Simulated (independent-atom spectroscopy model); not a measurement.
## LuFe₂O₄: electron backscattering and penetration

Material: LuFe₂O₄, density 6.741 g/cm³ (from a cell in the Crystallography Open Database). Simulated by single-scattering Monte Carlo in a thick homogeneous target (6000 tracks per energy, so values carry statistical noise): Dirac partial-wave elastic cross sections of free atoms and continuous slowing down by the Joy-Luo formula, without straggling or secondary electrons. Tracks are followed down to 3 % of the beam energy or 100 eV, whichever is larger.

Beam tilt 70° from the normal.

| beam (keV) | backscatter coefficient | mean exit energy / beam energy | depth holding 99 % of tracks (nm) | median deposition depth (nm) | radius holding 90 % of exits (nm) |
| --- | --- | --- | --- | --- | --- |
| 3 | 0.57 | 0.76 | 60 | 13 | 39 |
| 7 | 0.59 | 0.80 | 220 | 51 | 140 |
| 50 | 0.62 | 0.84 | 5600 | 1400 | 3100 |

Run: 0.92 s of CPU time on 1 thread of Intel(R) Xeon(R) Processor @ 2.60GHz (shared host), peak memory 0.87 GiB.
